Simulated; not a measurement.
Relaxed bulk Ta2C, space group P-3m1 (No. 164):

```
Ta C
1.0
     3.12161    0.00000    0.00000
    -1.56081    2.70339    0.00000
     0.00000    0.00000    4.96161
Ta C
2 1
Direct
  0.33333 0.66667 0.25289
  0.66667 0.33333 0.74711
  0.00000 0.00000 0.00000
```

Miller indices refer to the conventional cell of P-3m1 (No. 164), a = 3.122 Å, b = 3.122 Å, c = 4.962 Å, α = 90.00°, β = 90.00°, γ = 120.00°.

Consider the (001) slab of 9 planes, 12.4 Å thick with 15 Å of vacuum as cut; outer planes Ta (top) and Ta (bottom), all atoms relaxed.

Method: DFT PBE, scalar-relativistic, plane waves, PAW. Cutoff 420 eV; k points 12×12×1 on the computed 9-atom cell (Γ-centred); Gaussian smearing, width 0.10 eV; no spin polarisation. The cell repeats along c with a dipole correction in the vacuum.

Q: Give the surface energy (mean of both faces).

A: 2.90 J/m².

Q: Give the work function.

A: 4.82 eV.

Q: The top two planes lie 1.255 Å apart in the bulk. How does relaxation change this?

A: The spacing becomes 1.220 Å (-2.7 %).

Slabs this thin can still miss converged surface energies by a few hundredths of a J/m² and work functions by about a tenth of an eV.

Spin-orbit coupling is left out, which matters for the bands of heavy elements.

Worked out: the slab's 9 atoms lie 3.054 eV above the same atoms in the bulk. Shared over two faces of 8.44 Å² this is 181.0 meV/Å², and 1 eV/Å² is 16.02 J/m², which gives 2.90 J/m².

The cut runs between adjacent Ta planes and leaves every Ta–C bond intact, yet it still costs 2.90 J/m². The Ta2C blocks are therefore held together by substantial metallic Ta–Ta bonding through the 5d states, not by the weak van der Waals contact that the layered stacking might suggest. Because the slab is stoichiometric and its two faces are equivalent by inversion, this energy belongs to a single termination and does not depend on a carbon chemical potential.

The outer Ta plane moves towards the carbon beneath it, shortening the spacing from 1.255 to 1.220 Å. Having lost its Ta neighbours across the cut, the surface metal probably strengthens its remaining Ta 5d–C 2p bonds, and the small size of the shift fits a carbide block that is already stiff. The work function of 4.82 eV reflects both the bulk Fermi level and the surface dipole, so it cannot by itself reveal how carbon alters either one. Whether a carbon-terminated face would be favoured under carbon-rich conditions remains open.

Wall times, where recorded: PBE single point (2 runs, 3 to 9 atoms), 2.1 to 11 s each; PBE cell relaxation (3 atoms), 26 s; PBE relaxation (9 atoms), 76 s. They ran on 2 threads of Arm Neoverse V1. Launch command: `dft run input.yaml --threads 2 --pin off --max-ram 5632MiB --backend cpu --events-out ev --progress --plain --runs-dir out`. This isn't a like-for-like benchmark. The hosts were shared, and the program was a development build.
